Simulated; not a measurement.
## A run on MnPt3 that went wrong

Someone meant to compute MnPt3 with r2SCAN, plane waves and PAW and wrote this input.

```yaml
crystal:
  lattice:
    - [3.897, 0.0, 0.0]
    - [0.0, 3.897, 0.0]
    - [0.0, 0.0, 3.897]
  atoms:
    - { symbol: Mn, position: [-0.0150546957, 0.0528981867, 0.0023347945], spin: 4.44 }
    - { symbol: Pt, position: [0.004063909, 0.5455110522, 0.4623060051], spin: 0.21 }
    - { symbol: Pt, position: [0.4705727908, -0.0316193463, 0.4891202789], spin: 0.21 }
    - { symbol: Pt, position: [0.5821731839, 0.5389848489, -0.010682885], spin: 0.21 }
basis:
  ecutwfc: 500
kpoints:
  mp_grid: { grid: [6, 6, 6] }
hamiltonian:
  xc: r2scan
scf:
  occupations: { method: gaussian, width: 0.1 }
output:
  forces: true
  stress: true
  eigenvalues: true
  populations: true
magnetization:
  spin_polarized: true
relax:
  adjacent_minimum: "off"
  f_tol: 0.005
  max_steps: 2
  cell: { stress_tol: 0.05 }
```

Command:

```bash
dft run input.yaml --threads 1 --pin off --max-ram 2560MiB --backend cpu --events-out ev --progress --plain --runs-dir out
```

The program printed (HF is the Harris–Foulkes energy, dr2 the density residual in eV):

```text
SCF iter   2: HF=-41515.412385 eV  Δρ=4.31e-2 (↑3.78e-2 ↓4.31e-2) dr2=5.99e0  dr2_τ=3.21e-2  dr2_m=8.96e-3  M=4.411 μB ∫|m|=4.659 μB  κ⁻¹=1.0e0(r=1)
SCF iter   3: HF=-41514.981806 eV  Δρ=1.62e-2 (↑1.62e-2 ↓1.29e-2) dr2=5.42e-1  dr2_τ=5.16e-3  dr2_m=5.53e-3  M=4.327 μB ∫|m|=4.700 μB  κ⁻¹=3.6e-2(r=2)
SCF iter   4: HF=-41514.842417 eV  Δρ=1.18e-2 (↑9.46e-3 ↓1.18e-2) dr2=1.91e-1  dr2_τ=5.00e-3  dr2_m=2.73e-3  M=4.377 μB ∫|m|=4.720 μB  κ⁻¹=8.0e-3(r=3)
   ...
SCF 1 converged in 21 iterations: F = -41514.968026 eV  dr2 = 1.75e-8
relax step   1: F+E_penalty+E_count = -41514.96802646 eV  Δ(F+E_penalty+E_count) = +0.000e0 eV  max|allowed force component| = 4.458e0 eV/Å  Δτ_max = 0.0000 Å  P = +18.047 GPa  Ω = 59.182 Å³  (21 SCF iters, dr2 threshold 1.00e-7 eV, accepted)
Crystal: 4 atoms, lattice volume = 60.880 Å³
Basis set: ecut = 500 eV, 1551 PW (Γ), exchange–correlation on 120×120×120 points (64 copies of the dense FFT grid, shifted against one another)
Initial density: handed on by an earlier stage of this run
Starting moments: Σ|m| = 5.07 μB on 4 of 4 sites; this step starts from the density that it was given
spin=Collinear: Kerker preconditioning applied to the charge; magnetization (m = ρ↑ − ρ↓) channel mixes plain (no charge-response kernel on spin).
SCF iter  19: HF=-41516.195671 eV  Δρ=4.15e-7 (↑4.15e-7 ↓3.68e-7) dr2=2.98e-10  dr2_τ=2.53e-12  dr2_m=1.55e-11  M=4.752 μB ∫|m|=5.131 μB  κ⁻¹=1.0e-5(r=8)
SCF iter  20: HF=-41516.195671 eV  Δρ=2.47e-7 (↑2.22e-7 ↓2.47e-7) dr2=9.60e-11  dr2_τ=1.29e-12  dr2_m=2.00e-12  M=4.752 μB ∫|m|=5.131 μB  κ⁻¹=9.5e-6(r=8)
SCF iter  21: F=-41516.195671 eV  HF=-41516.195671 eV  Δρ=1.82e-7 (↑1.50e-7 ↓1.82e-7) dr2=3.92e-11  dr2_τ=7.70e-13  dr2_m=6.67e-12  M=4.752 μB ∫|m|=5.131 μB
SCF 2 converged in 21 iterations: F = -41516.195671 eV  dr2 = 3.92e-11
relax step   2: F+E_penalty+E_count = -41516.19567058 eV  Δ(F+E_penalty+E_count) = -1.228e0 eV  max|allowed force component| = 1.448e0 eV/Å  Δτ_max = 0.1949 Å  P = -1.673 GPa  Ω = 60.880 Å³  energy of the carried Pulay correction = -1.000e-3 eV  (21 SCF iters, accepted)
Step failed. What follows is not a result of the run: it is the report of the last solve that finished, which converged after 21 SCF iterations.
Magnetization: 4.7521 μB (36.8760 up, 32.1240 down)
Absolute magnetization: 5.1339 μB (∫|ρ↑−ρ↓|, with the PAW one-centre terms)
Per-site moments (μB) at R_I (Å): [(3.9996, 1.0642), (0.2598, 1.1032), (0.2381, 1.1051), (0.2624, 1.0642)]
Free energy (F): -41516.195671 eV
E sigma→0 (E₀):  -41516.188518 eV
Entropy (-TS):   -0.014306 eV (-3.576 meV/atom)
Fermi energy:    20.537156 eV
--- Forces (eV/Å), atoms counted from 1 ---
  atom   1  Mn     0.63492493    -0.51787237    -0.30745391
  atom   2  Pt     0.11952290    -0.01977147     0.39392212
  atom   3  Pt     0.69318481     0.44106586    -0.11351474
  atom   4  Pt    -1.44763226     0.09657656     0.02704402
--- Stress (GPa, compression-positive) ---
       -1.530333      -0.540625       0.240674
       -0.540625      -0.869223       0.145106
        0.240674       0.145106      -2.899512
  P = ⅓ Tr σ = -1.7664 GPa (-17.664 kbar)
```

Problem. Why did this happen?

Solution. The fault is a relaxation cut at too few steps. Forces or stress still stood over their tolerances at the last step allowed. The cure is more steps.

Mended input, as a difference:

```diff
 relax:
-  max_steps: 2
+  max_steps: 100
```

Result of the mended run: a pressure of 0.00 GPa, a largest force of 0.002 eV/Å, no gap, site moments (μB) Mn +4.06, Pt +0.25 (×3).

The mended run took 6.9 min on 1 thread of AMD EPYC 9R45 96-Core Processor (Zen 5) (shared host), peak memory 0.9 GiB.